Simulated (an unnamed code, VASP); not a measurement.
This is a calculation of MoP for VASP 6.6.1.

The input INCAR:

```
SYSTEM = MoP
PREC = Accurate
ENCUT = 600
EDIFF = 1E-7
ISMEAR = -1
SIGMA = 0.05
LREAL = .FALSE.
LASPH = .TRUE.
NELM = 60
ALGO = Fast
ISIF = 3
LWAVE = .FALSE.
LCHARG = .FALSE.
GGA = PS
IBRION = 2
NSW = 40
EDIFFG = -0.01
PSTRESS = 0
```

The input KPOINTS:

```
Automatic mesh
0
G
  10 10 8
  0 0 0
```

File POSCAR:

```
MoP
1.0
    3.2230000000      0.0000000000      0.0000000000
   -1.6115000000      2.7911998764      0.0000000000
    0.0000000000      0.0000000000      3.1910000000
Mo P
1 1
Direct
    0.0000000000      0.0000000000      0.0000000000
    0.3333333333      0.6666666667      0.5000000000
```

Potentials or basis: VASP PAW PBE potentials, release 64 (Mo_sv, P).

Command:

```bash
$ cat potpaw_PBE.64/Mo_sv/POTCAR potpaw_PBE.64/P/POTCAR > POTCAR
$ mpirun -np 1 vasp_std > vasp.out
```

Q: Translate it to the unnamed code. Potentials there: unnamed-code PAW.

A: As run (the cutoff follows the program's own potentials):

The input input.yaml:

```yaml
crystal:
  lattice:
    - [3.223, 0.0, 0.0]
    - [-1.6115, 2.7911998764, 0.0]
    - [0.0, 0.0, 3.191]
  atoms:
    - { symbol: Mo, position: [0.0, 0.0, 0.0] }
    - { symbol: P, position: [0.3333333333, 0.6666666667, 0.5] }
hamiltonian:
  xc: pbesol
  pseudopotentials: { kind: paw }
kpoints:
  mp_grid: { grid: [10, 10, 8] }
scf:
  occupations: { method: fermi_dirac, width: 0.05 }
output:
  forces: true
  stress: true
  eigenvalues: true
relax:
  f_tol: 0.01
  max_steps: 40
  cell: { stress_tol: 0.05 }
```

Potentials or basis: unnamed-code PAW.

The run is started by

```bash
$ dft run input.yaml --threads 2 --pin off --max-ram 5632MiB --backend cpu --events-out ev --progress --plain --runs-dir out
```

Both were run:

|  | VASP | unnamed code | unnamed code less VASP |
| --- | --- | --- | --- |
| gap on the k mesh at the Fermi level, each at its own relaxed structure (eV) | none | none | - |
| relaxed volume (Å³/atom) | 14.14 | 14.12 | -0.016 |
| relaxed cell length with the largest relative difference (Å) | 3.173 | 3.172 | -0.0013 |
| energy change over the relaxation (meV/atom) | -2 | -3 | -0.4 |

A gap of «none» marks a metal or a gap that the smearing closes.

Caveats: the PAW data sets were made with another functional, which shifts forces and pressure a little (VASP); the plane-wave basis is chosen anew once the cell has moved, so the energies of steps on either side of that aren't comparable (unnamed code); the PAW data sets come from PBE, with cores solved anew for the run's functional, which leaves a small shift of forces and pressure (unnamed code).

Run times:

|  | VASP | unnamed code |
| --- | --- | --- |
| wall time | not given | 8.8 s |
| run on | 1 core | 2 threads |
| processor | Intel Xeon Platinum 8488C (Sapphire Rapids) | Arm Neoverse V2 |
| launch command | `mpirun -np 1 vasp_std > vasp.out` | `dft run input.yaml --threads 2 --pin off --max-ram 5632MiB --backend cpu --events-out ev --progress --plain --runs-dir out` |

Each run was timed once on a shared host, so it is rough. The unnamed code's time covers its whole relaxation, of 6 steps. The unnamed code was a development build.
